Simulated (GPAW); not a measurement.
Crystal: MoP.

```xyz
2
Lattice="3.2230 0.0000 0.0000 -1.6115 2.7912 0.0000 0.0000 0.0000 3.1910" Properties=species:S:1:pos:R:3 pbc="T T T"
Mo    0.0000    0.0000    0.0000
P     0.0000    1.8608    1.5955
```

```yaml
Program: GPAW 26.7.0
Task: relaxation of cell and atoms
Functional: PBEsol
Dispersion: D3(BJ)
Potentials_or_basis: PAW data sets generated in the run's folder for this functional
Cutoff: 600 eV
Basis: pw
k_mesh: 10 × 10 × 8
Occupations: fermi-dirac, width 0.05 eV
Spin: no spin polarisation
```

At the start: pressure -9.9 GPa; volume 14.35 Å³/atom.

Problem. Where does the relaxation end?

Solution. Over 6 steps the energy falls by 19.2 meV/atom and the volume is 13.75 Å³/atom (-4.2 %); space group P-6m2 (No. 187, to 0.05 Å).

Step by step:
| step | energy change (eV) | largest force (eV/Å) | pressure (GPa) | volume (Å³) |
| --- | --- | --- | --- | --- |
| 1 | 0.0000 | 0.0000 | -9.92 | 28.71 |
| 2 | -0.0264 | 0.0000 | -5.66 | 28.16 |
| 3 | -0.0379 | 0.0000 | 0.26 | 27.49 |
| 4 | -0.0381 | 0.0000 | 0.00 | 27.51 |
| 5 | -0.0384 | 0.0000 | -0.22 | 27.52 |
| 6 | -0.0384 | 0.0000 | -0.09 | 27.50 |

Final structure:
```yaml
crystal:
  lattice:
    - [3.17230, 0.00000, 0.00000]
    - [-1.58615, 2.74729, 0.00000]
    - [0.00000, 0.00000, 3.15575]
  atoms:
    - { symbol: Mo, position: [0.00000, 0.00000, 0.00000] }
    - { symbol: P, position: [0.33333, 0.66667, 0.50000] }
```

Caveat: the real-space grid changes only in steps as the cell moves; pairwise dispersion overbinds metals, which lowers pressure and volume.

Time and hardware: the PBEsol+D3(BJ) cell relaxation behind this (2 atoms in its input) took 91 s of wall time on one thread of Intel Xeon Platinum 8488C (Sapphire Rapids). The host was shared with other jobs.
